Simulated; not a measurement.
**NbPd2: relaxation of cell and atoms with PBEsol**

Crystal: NbPd2.

```
CELL_PARAMETERS angstrom
-1.41761 1.97229 4.22047
1.41761 -1.97229 4.22047
1.41761 1.97229 -4.22047
ATOMIC_POSITIONS crystal
Pd 0.33342 0.33342 0.00000
Pd 0.66658 0.66658 0.00000
Nb 0.00000 0.00000 0.00000
```

The cell comes from a database or a generator and needn't be the stable form of this composition.

```json
{"Program": "unnamed code", "Task": "relaxation of cell and atoms", "Functional": "PBEsol", "Potentials or basis": "built-in PAW", "Cutoff": "420 eV (not typed: the program's choice for these potentials)", "k mesh": "11 × 11 × 11", "Occupations": "fermi-dirac, width 0.05 eV", "Spin": "no spin polarisation", "Target pressure": "30 GPa", "Target pressure (GPa)": "30"}
```

```yaml
Relaxed_volume: 13.72 Å³/atom
Relaxed_cell: a = 4.650 Å, b = 4.650 Å, c = 4.650 Å, α = 146.45°, β = 131.59°, γ = 60.19°
Space_group_after_relaxing_to_0.05_Å: Immm (No. 71)
Energy_change_on_relaxing_the_enthalpy_is_what_falls: +120.0 meV/atom
Ionic_steps: 7
Pressure_after_relaxing: 30.0 GPa
Band_gap_on_the_k_mesh: none (metal or under the smearing width)
```

Step by step:
```csv
step,energy change (eV),largest force (eV/Å),volume (Å³)
1,0.0000,0.0680,47.20
2,0.4812,0.1460,40.60
3,0.3290,0.0456,41.34
4,0.3514,0.0255,41.21
5,0.3585,0.0023,41.17
6,0.3576,0.0003,41.17
7,0.3599,0.0001,41.17
```

Final structure:
```
Pd Nb
1.0
    -1.34197    1.90659    4.02306
     1.34197   -1.90659    4.02306
     1.34197    1.90659   -4.02306
Pd Nb
2 1
Cartesian
  0.0000 0.0000 2.6789
  0.0000 0.0000 5.3672
  0.0000 0.0000 0.0000
```

Levels at points of the mesh, in eV from the Fermi level:
| k point | band 22 | band 23 | band 24 | band 25 | band 26 | band 27 | band 28 | band 29 |
| --- | --- | --- | --- | --- | --- | --- | --- | --- |
| (0.00, 0.00, 0.00) | -2.32 | -2.28 | -1.43 | -1.18 | -0.37 | 2.75 | 3.75 | 5.85 |

Run time: 44 s on 2 threads of Intel(R) Xeon(R) Platinum 8259CL CPU @ 2.50GHz (Skylake/Cascade Lake), on a shared host, peak memory 0.56 GiB.

Caveat: the plane-wave basis is chosen anew once the cell has moved, so the energies of steps on either side of that aren't comparable; the PAW data sets come from PBE, with cores solved anew for the run's functional, which leaves a small shift of forces and pressure.
